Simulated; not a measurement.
LaH₃O₃, one structure, two calculations

Cell: a Materials Project structure (computed, not necessarily an observed phase), atoms as given.

Space group P2_1/m (No. 11); a = 6.5153, b = 3.8330, c = 6.5324 Å, β = 119.89°.

| site | Wyckoff | site symmetry | x | y | z |
| --- | --- | --- | --- | --- | --- |
| La | 2e | m | 0.8333 | 0.7500 | 0.1674 |
| H3 | 2e | m | 0.7742 | 0.7500 | 0.6424 |
| H4 | 2e | m | 0.3635 | 0.7500 | 0.2221 |
| H5 | 2e | m | 0.3593 | 0.7500 | 0.6328 |
| O9 | 2e | m | 0.8900 | 0.7500 | 0.8088 |
| O10 | 2e | m | 0.4174 | 0.7500 | 0.1086 |
| O11 | 2e | m | 0.1921 | 0.7500 | 0.5808 |

One atom of each set is listed.

First run. All values are calculated (DFT, PBE, plane waves and PAW, scalar-relativistic, 420 eV cutoff, Γ-centred 4×6×4 k-points, Fermi–Dirac smearing 0.02 eV), not measured.

```csv
site,V_zz (10²¹ V/m²),η
La,-4.85,0.10
H3,4.52,0.01
H4,4.51,0.01
H5,4.51,0.01
O9,12.44,0.05
O10,12.41,0.06
O11,12.46,0.05
```

Second run. The same atoms and settings, except that the functional is r2SCAN and the cutoff is 500 eV.

Question: What does the second run give?

Answer: 

```
site   V_zz     η  change of V_zz
  La  -4.86  0.11           -0.01
  H3   4.45  0.01           -0.07
  H4   4.44  0.01           -0.07
  H5   4.45  0.01           -0.06
  O9  13.12  0.05           +0.68
 O10  13.08  0.05           +0.67
 O11  13.13  0.05           +0.67
```

The largest change of V_zz is on O9, from 12.44 to 13.12. In per cent, |V_zz| changes by 0 on La, -2 on H, +5 on O (all sites that start above 0.5).

Without spin–orbit coupling (the program notes it for La) the gradients can shift by some per cent, and by up to a factor of two, as the program warns.

Cost: of two timed runs behind this (inputs of 14 atoms), the shorter needed 13 s of wall time and the longer 25 s, on one thread of Intel Xeon 6975P-C (Granite Rapids). Launch command: `dft run input.yaml --threads 1 --pin off --max-ram 2560MiB --backend cpu --events-out ev --progress --plain --runs-dir out`. The hosts were shared, so the times are rough. The program was a development build.
